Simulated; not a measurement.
# Li3Hg (111): surface energy and levels

This session takes Li3Hg and sets out to relax the bulk, then compute energy, relaxation and work function or band edges of the (111) face.

Computed with an electronic-structure code (DFT PBE, scalar-relativistic, plane waves, PAW, unless a step's input says otherwise).

**1. The starting structure**

The structure is cubic, space group Fm-3m (No. 225). Conventional cell: a = 6.561 Å, b = 6.561 Å, c = 6.561 Å, α = 90.00°, β = 90.00°, γ = 90.00°. Li (site symmetry -43m) is surrounded by 4 Li at 2.84 Å and 4 Hg at 2.84 Å. Around Li (site symmetry m-3m) lie 8 Li at 2.84 Å. Hg (site symmetry m-3m) has 8 Li at 2.84 Å as nearest neighbours.

As a file:

```
CELL_PARAMETERS angstrom
0.00000 3.28050 3.28050
3.28050 0.00000 3.28050
3.28050 3.28050 0.00000
ATOMIC_POSITIONS crystal
Li 0.25000 0.25000 0.25000
Li 0.75000 0.75000 0.75000
Li 0.50000 0.50000 0.50000
Hg 0.00000 0.00000 0.00000
```

The structure comes from the Crystallography Open Database.

**2. Probe: one point at the start**

Input file input.yaml:

```yaml
crystal:
  lattice:
    - [0.0, 3.2805002459, 3.2805002459]
    - [3.2805002459, 0.0, 3.2805002459]
    - [3.2805002459, 3.2805002459, 0.0]
  atoms:
    - { symbol: Li, position: [0.25, 0.25, 0.25] }
    - { symbol: Li, position: [0.75, 0.75, 0.75] }
    - { symbol: Li, position: [0.5, 0.5, 0.5] }
    - { symbol: Hg, position: [0.0, 0.0, 0.0] }
basis:
  ecutwfc: 420
kpoints:
  mp_grid: { grid: [6, 6, 6] }
hamiltonian:
  xc: pbe
scf:
  occupations: { method: gaussian, width: 0.1 }
output:
  forces: true
  stress: true
  eigenvalues: true
```

On the command line:

```console
dft run input.yaml --threads 2 --pin off --max-ram 5632MiB --backend cpu --events-out ev --progress --plain --runs-dir out
```

What it wrote, cut to the lines that bear on the results:

```text
[...]
SCF converged after 6 iterations
Free energy (F): -14428.683594 eV
[...]
E sigma→0 (E₀):  -14428.677910 eV
Entropy (-TS):   -0.011367 eV (-2.842 meV/atom)
Fermi energy:    6.339769 eV
[...]
--- Forces (eV/Å), atoms counted from 1 ---
  atom   1  Li     0.00000000     0.00000000     0.00000000
  atom   2  Li    -0.00000000    -0.00000000     0.00000000
  atom   3  Li     0.00000000     0.00000000     0.00000000
  atom   4  Hg    -0.00000000     0.00000000    -0.00000000
[...]
--- Stress (GPa, compression-positive) ---
       -0.149250      -0.000000       0.000000
        0.000000      -0.149250       0.000000
        0.000000      -0.000000      -0.149250
  P = ⅓ Tr σ = -0.1493 GPa (-1.493 kbar)
--- Band table (eV; the first three rows and the last of 16) ---
  k-point 0: bands = ["-108.9459", "-57.3539", "-57.3539", "-57.3539", "-40.1993", "-39.8314", "-39.8238", "-0.8738", "-0.8738", "-0.8738", "-0.7113", "-0.7113", "-0.1295", "9.4662", "9.4662", "9.4662", "10.8677", "10.8677", "10.8677"]
[...]
```

Run time: 2.4 s. Hardware: 2 threads of AMD EPYC 7R43 (Zen 3), shared host; peak memory 0.37 GiB.

The probe gives pressure -0.1 GPa, largest force 0.00 eV/Å, gap on this mesh none (metal). The gap decides the next run's mesh: 12×12×12 points.

**3. Full relaxation**

Changes to input.yaml since step 2:

```diff
@@ -13,3 +13,3 @@
 kpoints:
-  mp_grid: { grid: [6, 6, 6] }
+  mp_grid: { grid: [12, 12, 12] }
 hamiltonian:
@@ -22 +22,6 @@
   eigenvalues: true
+relax:
+  adjacent_minimum: "off"
+  f_tol: 0.005
+  max_steps: 80
+  cell: { stress_tol: 0.05 }
```

On the command line:

```console
dft run input.yaml --threads 2 --pin off --max-ram 5632MiB --backend cpu --events-out ev --progress --plain --runs-dir out
```

What it wrote, cut to the lines that bear on the results:

```text
Warning: RAYON_NUM_THREADS=2 ignored (pool sized by the plan → 2); use --threads N
[...]
Pseudopotentials: kind: paw
Pseudopotential: Li, paw, valence charge 3, recommended cutoff 420 eV (normal), Li.paw
Pseudopotential: Hg, paw, valence charge 20, recommended cutoff 420 eV (normal), Hg.paw
Functional definition: PBE
[...]
Crystal: 4 atoms, lattice volume = 70.607 Å³
Basis set: ecut = 420 eV, 1411 PW (Γ), exchange–correlation on 64×64×64 points (8 copies of the dense FFT grid, shifted against one another)
Bands: 19, of which v1, the nominal top of the filled ones, is band 15 counted from 1 (14 counted from 0)
Symmetry: 48 space group operations
Space group: Fm-3m (ITA 225), of the structure as read, at distance tolerance 4.1e-5 Å
k-points: 72 of 1728
[...]
SCF iter   1: F=—  HF=-14428.666073 eV  |F-HF|=—  |Δ(HF+E_count)|=         —  Δρ=1.15e-3  dr2=1.89e-3  ethr=1.77e-3  ⟨swp⟩=4.5  Hψ=5589  notcnv=0
[...]
  P = ⅓ Tr σ = -0.0020 GPa (-0.020 kbar)
--- Band table (eV; the first three rows and the last of 72) ---
  k-point 0: bands = ["-108.8907", "-57.2990", "-57.2990", "-57.2990", "-40.1017", "-39.7404", "-39.7325", "-0.8225", "-0.8225", "-0.8225", "-0.6569", "-0.6569", "-0.0844", "9.5541", "9.5541", "9.5541", "10.9680", "10.9680", "10.9680"]
[...]
--- Relaxed structure (2 steps of the walk, 2 accepted, 1 SCFs on fresh bases) ---
  F+E_penalty+E_count = -14428.66634038 eV   max|allowed force component| = 8.211e-17 eV/Å   (the final SCF, on the basis selected at the relaxed cell)
  cell:  # Å, volume = 70.0225 Å³
    - [1.4330733842518846e-35, 3.2714165234687056, 3.2714165234687056]
    - [3.2714165234687056, 7.961518801399362e-36, 3.2714165234687056]
    - [3.2714165234687056, 3.2714165234687056, -7.006136545231437e-35]
  atoms:
    - { symbol: Li, position: [0.25, 0.25, 0.25] }
    - { symbol: Li, position: [0.7499999999999999, 0.7499999999999999, 0.7499999999999999] }
    - { symbol: Li, position: [0.5, 0.5, 0.5] }
    - { symbol: Hg, position: [5.916708204803861e-35, -5.580357867579869e-35, -5.794398991267863e-35] }
```

It took 7.3 s on 2 threads of AMD EPYC 7R43 (Zen 3), shared host; peak memory 0.44 GiB.

The steps of the relaxation:

| step | energy from step 1 (eV/cell) | largest force component (eV/Å) | pressure (GPa) | volume (Å³) |
| --- | --- | --- | --- | --- |
| 1 | 0.0000 | 0.0000 | -0.21 | 70.61 |
| 2 | -0.0005 | 0.0000 | 0.00 | 70.02 |
| 3 | -0.0004 | 0.0000 | 0.00 | 70.02 |

Step 1 is the start. Step 3 repeats the geometry before it on a plane-wave basis chosen anew for that cell, so its energy need not be comparable with the rows above.

Lengths and angles in the start's conventional setting:

|  | before | after | change |
| --- | --- | --- | --- |
| a (Å) | 6.561 | 6.543 | -0.3 % |
| b (Å) | 6.561 | 6.543 | -0.3 % |
| c (Å) | 6.561 | 6.543 | -0.3 % |
| volume (Å³/atom) | 17.65 | 17.51 | -0.8 % |
| shortest distance (Å) | 2.841 | 2.833 | -0.3 % |
| space group (0.01 Å) | Fm-3m | Fm-3m | same |

The run keeps the 48 symmetry operations of the start, so it could not have lowered the symmetry.

**4. A run with other settings**

Changes to input.yaml since step 3:

```diff
@@ -18,6 +18,7 @@
   occupations: { method: gaussian, width: 0.1 }
+  max_iter: 100
 output:
   forces: true
+  eigenvalues: true
   stress: true
-  eigenvalues: true
 relax:
@@ -27 +28,2 @@
   cell: { stress_tol: 0.05 }
+  max_displacement: 2.0
```

On the command line:

```console
dft run input.yaml --threads 2 --pin off --max-ram 5632MiB --backend cpu --events-out ev --progress --plain --runs-dir out
```

What it wrote, cut to the lines that bear on the results:

```text
Warning: RAYON_NUM_THREADS=2 ignored (pool sized by the plan → 2); use --threads N
[...]
[... 4 set-up lines as earlier in the session ...]
[...]
Crystal: 4 atoms, lattice volume = 70.607 Å³
Basis set: ecut = 420 eV, 1411 PW (Γ), exchange–correlation on 64×64×64 points (8 copies of the dense FFT grid, shifted against one another)
Bands: 19, of which v1, the nominal top of the filled ones, is band 15 counted from 1 (14 counted from 0)
[... 2 set-up lines as earlier in the session ...]
k-points: 72 of 1728
[...]
SCF iter   1: F=—  HF=-14428.666073 eV  |F-HF|=—  |Δ(HF+E_count)|=         —  Δρ=1.15e-3  dr2=1.89e-3  ethr=1.77e-3  ⟨swp⟩=4.5  Hψ=5589  notcnv=0
[...]
  P = ⅓ Tr σ = -0.0020 GPa (-0.020 kbar)
--- Band table (eV; the first three rows and the last of 72) ---
  k-point 0: bands = ["-108.8907", "-57.2990", "-57.2990", "-57.2990", "-40.1017", "-39.7404", "-39.7325", "-0.8225", "-0.8225", "-0.8225", "-0.6569", "-0.6569", "-0.0844", "9.5541", "9.5541", "9.5541", "10.9680", "10.9680", "10.9680"]
[...]
--- Relaxed structure (2 steps of the walk, 2 accepted, 1 SCFs on fresh bases) ---
  F+E_penalty+E_count = -14428.66634038 eV   max|allowed force component| = 8.211e-17 eV/Å   (the final SCF, on the basis selected at the relaxed cell)
  cell:  # Å, volume = 70.0225 Å³
    - [1.4330733842518846e-35, 3.2714165234687056, 3.2714165234687056]
    - [3.2714165234687056, 7.961518801399362e-36, 3.2714165234687056]
    - [3.2714165234687056, 3.2714165234687056, -7.006136545231437e-35]
  atoms:
    - { symbol: Li, position: [0.25, 0.25, 0.25] }
    - { symbol: Li, position: [0.7499999999999999, 0.7499999999999999, 0.7499999999999999] }
    - { symbol: Li, position: [0.5, 0.5, 0.5] }
    - { symbol: Hg, position: [5.916708204803861e-35, -5.580357867579869e-35, -5.794398991267863e-35] }
```

It took 8.5 s on 2 threads of AMD EPYC 7R43 (Zen 3), shared host; peak memory 0.43 GiB.

**5. Can this result be trusted?**

The program finished normally. That alone doesn't make the input a sound one.

In the input, relax.max_displacement is 2.0. What could go wrong: steps too long. No harm here: the energy lies within 1 meV an atom of the sound run's.

To undo it: delete relax.max_displacement (the default then holds).

```
    run     ending  energy change  pressure (GPa)  gap (eV)  force (eV/Å)  cycles   time
 step 3  converged              0             0.0      0.00          0.00       -  7.3 s
altered  converged   0.0 meV/atom             0.0      0.00          0.00       -  8.5 s
```

Energy and cycle count are those of the reference, so the change (walk settings) left the result and the number of cycles as they were.

**6. Bulk reference on the slab's mesh**

Input file input.yaml:

```yaml
crystal:
  lattice:
    - [4.6264816157, 0.0, 0.0]
    - [-2.3132408078, 4.0066506093, 0.0]
    - [2.3132408078, 1.3355502031, 3.7775064209]
  atoms:
    - { symbol: Li, position: [0.5, 0.75, 0.75] }
    - { symbol: Li, position: [0.5, 0.25, 0.25] }
    - { symbol: Li, position: [0.0, 0.5, 0.5] }
    - { symbol: Hg, position: [0.0, 0.0, 0.0] }
basis:
  ecutwfc: 420
kpoints:
  mp_grid: { grid: [9, 9, 9] }
hamiltonian:
  xc: pbe
scf:
  occupations: { method: gaussian, width: 0.1 }
output:
  forces: true
  stress: true
  eigenvalues: true
```

On the command line:

```console
dft run input.yaml --threads 2 --pin off --max-ram 5632MiB --backend cpu --events-out ev --progress --plain --runs-dir out
```

What it wrote, cut to the lines that bear on the results:

```text
Warning: RAYON_NUM_THREADS=2 ignored (pool sized by the plan → 2); use --threads N
[...]
[... 4 set-up lines as earlier in the session ...]
[...]
Crystal: 4 atoms, lattice volume = 70.022 Å³
Basis set: ecut = 420 eV, 1363 PW (Γ), exchange–correlation on 64×64×64 points (8 copies of the dense FFT grid, shifted against one another)
Bands: 19, of which v1, the nominal top of the filled ones, is band 15 counted from 1 (14 counted from 0)
[... 2 set-up lines as earlier in the session ...]
k-points: 35 of 729
[...]
SCF iter   1: F=—  HF=-14428.669947 eV  |F-HF|=—  |Δ(HF+E_count)|=         —  Δρ=1.18e-3  dr2=1.98e-3  ethr=1.77e-3  ⟨swp⟩=4.4  Hψ=2711  notcnv=0
[...]
SCF converged after 6 iterations
Free energy (F): -14428.669793 eV
[...]
E sigma→0 (E₀):  -14428.665418 eV
Entropy (-TS):   -0.008751 eV (-2.188 meV/atom)
Fermi energy:    6.395993 eV
[...]
--- Forces (eV/Å), atoms counted from 1 ---
  atom   1  Li     0.00000000    -0.00000000    -0.00000000
  atom   2  Li    -0.00000000     0.00000000     0.00000000
  atom   3  Li     0.00000000     0.00000000    -0.00000000
  atom   4  Hg    -0.00000000    -0.00000000    -0.00000000
[...]
--- Stress (GPa, compression-positive) ---
       -0.006453      -0.000000      -0.000000
       -0.000000      -0.006453      -0.000000
        0.000000      -0.000000      -0.006453
  P = ⅓ Tr σ = -0.0065 GPa (-0.065 kbar)
--- Band table (eV; the first three rows and the last of 35) ---
  k-point 0: bands = ["-108.8900", "-57.2981", "-57.2981", "-57.2981", "-40.1046", "-39.7406", "-39.7327", "-0.8214", "-0.8214", "-0.8214", "-0.6559", "-0.6559", "-0.0839", "9.5543", "9.5543", "9.5543", "10.9681", "10.9681", "10.9681"]
[...]
```

Wall time 1.4 s (2 threads of AMD EPYC 7R43 (Zen 3), shared host); peak memory 0.4 GiB.

Bulk reference and slab share their plane, in-plane mesh and smearing. Its energy with the smearing taken to zero: -3607.1664 eV/atom.

**7. Cutting the (111) slab**

Miller indices refer to the conventional cell of the relaxed bulk, Fm-3m (No. 225): a = 6.543 Å, b = 6.543 Å, c = 6.543 Å, α = 90.00°, β = 90.00°, γ = 90.00°.

The slab is a (111) slab, 10.4 Å thick as cut, with 15 Å of vacuum; its outer planes are Li (top) and Li (bottom).

The slab as cut. Its planes from the bottom up:

```
plane  atoms per cell  height over the lowest (Å)
    1              Li                        0.00
    2              Li                        0.94
    3              Hg                        1.89
    4              Li                        2.83
    5              Li                        3.78
    6              Li                        4.72
    7              Hg                        5.67
    8              Li                        6.61
    9              Li                        7.56
   10              Li                        8.50
   11              Hg                        9.44
   12              Li                       10.39
```

**8. The slab as cut, atoms at the bulk's places**

The cell repeats along c, and a dipole correction in the vacuum removes the field between the copies.

Input file input.yaml:

```yaml
crystal:
  lattice:
    - [4.6264816157, 0.0, 0.0]
    - [-2.3132408078, 4.0066506093, 0.0]
    - [0.0, 0.0, 25.3881426575]
  atoms:
    - { symbol: Li, position: [0.3333333333, 0.6666666667, 0.2954134968] }
    - { symbol: Li, position: [0.0, 0.0, 0.3326110428] }
    - { symbol: Hg, position: [0.6666666667, 0.3333333333, 0.3698085889] }
    - { symbol: Li, position: [0.3333333333, 0.6666666667, 0.4070061349] }
    - { symbol: Li, position: [0.0, 0.0, 0.4442036809] }
    - { symbol: Li, position: [0.6666666667, 0.3333333333, 0.481401227] }
    - { symbol: Hg, position: [0.3333333333, 0.6666666667, 0.518598773] }
    - { symbol: Li, position: [0.0, 0.0, 0.5557963191] }
    - { symbol: Li, position: [0.6666666667, 0.3333333333, 0.5929938651] }
    - { symbol: Li, position: [0.3333333333, 0.6666666667, 0.6301914111] }
    - { symbol: Hg, position: [0.0, 0.0, 0.6673889572] }
    - { symbol: Li, position: [0.6666666667, 0.3333333333, 0.7045865032] }
basis:
  ecutwfc: 420
kpoints:
  mp_grid: { grid: [9, 9, 1] }
hamiltonian:
  xc: pbe
scf:
  occupations: { method: gaussian, width: 0.1 }
output:
  forces: true
  eigenvalues: true
  write_density: true
  write_potential: true
  elf: true
  volumetric_format: npy
efield:
  axis: 3
  dipole_correction: true
  ramp_width: 0.04
```

On the command line:

```console
dft run input.yaml --threads 2 --pin off --max-ram 5632MiB --backend cpu --events-out ev --progress --plain --runs-dir out
```

What it wrote, cut to the lines that bear on the results:

```text
Warning: RAYON_NUM_THREADS=2 ignored (pool sized by the plan → 2); use --threads N
[...]
[... 4 set-up lines as earlier in the session ...]
[...]
Crystal: 12 atoms, lattice volume = 470.612 Å³
Basis set: ecut = 420 eV, 9199 PW (Γ), exchange–correlation on 64×64×360 points (8 copies of the dense FFT grid, shifted against one another)
Bands: 56, of which v1, the nominal top of the filled ones, is band 44 counted from 1 (43 counted from 0)
Symmetry: 6 space group operations
Space group: P3m1 (ITA 156), of the structure as read, at distance tolerance 7.8e-5 Å
k-points: 12 of 81 (time reversal used)
[...]
SCF iter   1: F=—  HF=-43284.598403 eV  |F-HF|=—  |Δ(HF+E_count)|=         —  Δρ=1.86e-3  dr2=1.09e0  ethr=1.77e-3  p=-0.034 e·Å  D=-1.30e-2 V/Å  ΔV_dip=0.33 eV  dr2_dipole=8.42e-1  V_vac-E_F(+/−)=2.92/2.59 eV  ⟨swp⟩=14.2  Hψ=3759  notcnv=0  defer=7
[...]
WARN: The output density's exchange-correlation potential varies sharply where the density is thin. Do not read a vacuum level from v_tot or v_xc, or from such a field of the output density. On a cell that repeats whose density bears no net charge and no dipole along the vacuum's axis use [...]
SCF converged after 8 iterations
Free energy (F): -43284.562617 eV
[...]
E sigma→0 (E₀):  -43284.550217 eV
Entropy (-TS):   -0.024800 eV (-2.067 meV/atom)
Fermi energy:    1.314034 eV
Dipole field:    D = 0.001574 V/Å  (p = 0.004094 e·Å, saw-weighted, corrected)
Work function:   Φ+ = 2.9189 eV   Φ− = 2.9589 eV
Levels:          The Fermi level and band energies are counted from a zero that moves with the ramp; work functions are not
[...]
--- Forces (eV/Å), atoms counted from 1 ---
  atom   1  Li     0.00000000    -0.00000000     0.03015876
  atom   2  Li    -0.00000000     0.00000000     0.23727874
  atom   3  Hg    -0.00000000     0.00000000    -0.19234020
  atom   4  Li     0.00000000    -0.00000000    -0.00458361
  atom   5  Li     0.00000000     0.00000000     0.02722400
  atom   6  Li    -0.00000000     0.00000000    -0.02391847
  atom   7  Hg    -0.00000000    -0.00000000     0.04883424
  atom   8  Li     0.00000000    -0.00000000    -0.09576237
[...]
--- Band table (eV; the first three rows and the last of 12) ---
[...]
```

It took 28 s on 2 threads of AMD EPYC 7R43 (Zen 3), shared host; peak memory 0.83 GiB.

This gives work function 2.92 eV (top face), 2.96 eV (bottom face).

Density in a lattice plane of the grid's cell (edges 4.63 and 25.39 Å, at 0.000 of the third edge), which holds Li and Hg.

Values in e/Å³, 12 rows by 6 columns:
```
 0.00  0.00  0.00  0.00  0.00  0.00
 0.00  0.00  0.00  0.00  0.00  0.00
 0.02  0.02  0.01  0.01  0.01  0.02
17.00  2.67  0.14  0.06  0.14  2.67
 0.13  0.06  0.06  0.07  0.07  0.06
 0.05  0.07  0.12  0.19  0.12  0.07
 0.12  0.06  0.08  0.09  0.08  0.06
 8.83  0.09  0.09  0.12  0.09  0.09
 0.01  0.01  0.01  0.01  0.01  0.01
 0.00  0.00  0.00  0.00  0.00  0.00
 0.00  0.00  0.00  0.00  0.00  0.00
 0.00  0.00  0.00  0.00  0.00  0.00
```
Columns run along the first of these edges and rows up along the second, over one cell in 6 and 12 even steps from the bottom left corner. Atoms in the plane (fractional): Li at (0.00, 0.33), Li at (0.00, 0.44), Li at (0.00, 0.56), Hg at (0.00, 0.67).

ELF in the same plane.

Ten even steps from '0' (0.00) to '9' (0.98):
```
000000
000000
000000
000000
222122
433233
543334
123332
903330
233333
903330
133333
603330
015451
344444
011011
000000
000000
000000
000000
```
Columns run along the first of these edges and rows up along the second, over one cell in 6 and 20 even steps from the bottom left corner. Atoms in the plane (fractional): Li at (0.00, 0.33), Li at (0.00, 0.44), Li at (0.00, 0.56), Hg at (0.00, 0.67).

Both are smooth fields of the valence electrons: close to the nuclei they are not physical.

Maxima of ELF outside the ion cores: 0.57 outside the outer layer, 1.7 Å from Li.

**9. Changed: xc lda, pseudopotentials.kind paw, pseudopotentials.source jth**

Changes to input.yaml since step 8:

```diff
@@ -23,3 +23,4 @@
 hamiltonian:
-  xc: pbe
+  xc: lda
+  pseudopotentials: { kind: paw, source: jth }
 scf:
@@ -29,6 +30,2 @@
   eigenvalues: true
-  write_density: true
-  write_potential: true
-  elf: true
-  volumetric_format: npy
 efield:
```

On the command line:

```console
dft run input.yaml --threads 2 --pin off --max-ram 5632MiB --backend cpu --events-out ev --progress --plain --runs-dir out
```

What it wrote, cut to the lines that bear on the results:

```text
Warning: basis.ecutwfc = 420 eV is below the records' recommended 1200 eV, and the density's cutoff is lower with it unless basis.ecutrho_ratio is high enough to keep the records' density cutoff: compare with a run at a higher cutoff
Warning: <dir> the checks of this Li dataset prove no rule for summing its radial tables, as where they were carried onto another mesh than they were made on, and Gregory's rule is taken, under which a leading mesh point left out moves its sums only by what lay on the interval it spanned. [...]
Warning: <dir> the checks of this Hg dataset prove no rule for summing its radial tables, as where they were carried onto another mesh than they were made on, and Gregory's rule is taken, under which a leading mesh point left out moves its sums only by what lay on the interval it spanned. [...]
Warning: RAYON_NUM_THREADS=2 ignored (pool sized by the plan → 2); use --threads N
[...]
[... 1 set-up line as earlier in the session ...]
Pseudopotential: Li, paw, valence charge 3, recommended cutoff 1200 eV (normal), Li.paw
Pseudopotential: Hg, paw, valence charge 12, recommended cutoff 870 eV (normal), Hg.paw
Functional definition: SPW92
[...]
Crystal: 12 atoms, lattice volume = 470.612 Å³
Basis set: ecut = 420 eV, 9199 PW (Γ)
[...]
SCF iter   1: F=—  HF=-33804.910466 eV  |F-HF|=—  |Δ(HF+E_count)|=         —  Δρ=2.37e-2  dr2=2.06e1  ethr=3.10e-3  p=-0.000 e·Å  D=-7.43e-8 V/Å  ΔV_dip=0.00 eV  dr2_dipole=1.50e-2  V_vac-E_F(+/−)=6.34/6.34 eV  ⟨swp⟩=7.8  Hψ=3284  notcnv=0  defer=1
[...]
SCF iter  11: F=-33800.917399 eV  HF=-33800.917399 eV  |F-HF|=6.05e-9  |Δ(HF+E_count)|=   1.57e-8  Δρ=1.42e-6  dr2=1.35e-8  ethr=1.59e-10  p=-0.010 e·Å  D=-3.80e-3 V/Å  ΔV_dip=0.10 eV  dr2_dipole=1.95e-10  V_vac-E_F(+/−)=3.13/3.04 eV  ⟨swp⟩=25.1  Hψ=3952  notcnv=0
[...]
SCF converged after 11 iterations
Free energy (F): -33800.917399 eV
[...]
E sigma→0 (E₀):  -33800.904959 eV
Entropy (-TS):   -0.024881 eV (-2.073 meV/atom)
Fermi energy:    0.681345 eV
Dipole field:    D = -0.003789 V/Å  (p = -0.009854 e·Å, saw-weighted, corrected)
Work function:   Φ+ = 3.1338 eV   Φ− = 3.0376 eV
Levels:          The Fermi level and band energies are counted from a zero that moves with the ramp; work functions are not
[...]
--- Forces (eV/Å), atoms counted from 1 ---
  atom   1  Li     0.00000000     0.00000000     0.15160308
  atom   2  Li    -0.00000000     0.00000000     0.34799361
  atom   3  Hg    -0.00000000     0.00000000    -0.11201409
  atom   4  Li     0.00000000    -0.00000000    -0.00510805
  atom   5  Li    -0.00000000     0.00000000     0.02608247
  atom   6  Li    -0.00000000     0.00000000    -0.02358182
  atom   7  Hg     0.00000000    -0.00000000     0.05327404
  atom   8  Li     0.00000000    -0.00000000    -0.09882227
[...]
--- Band table (eV; the first three rows and the last of 12) ---
[...]
```

Run time: 15 s. Hardware: 2 threads of AMD EPYC 7R43 (Zen 3), shared host; peak memory 0.73 GiB.

```
    run     ending   energy change  gap (eV)  force (eV/Å)  cycles  time
 step 8  converged               -      0.00          0.26       8  28 s
variant  converged  not comparable      0.00          0.48      11  15 s
```

Total energies don't compare across a change of functional and potentials; the largest force goes from 0.26 to 0.48 eV/Å. The cutoff is far under what these potentials recommend, so these values carry a basis error that can be large.

(Continued in part 2 of 2.)
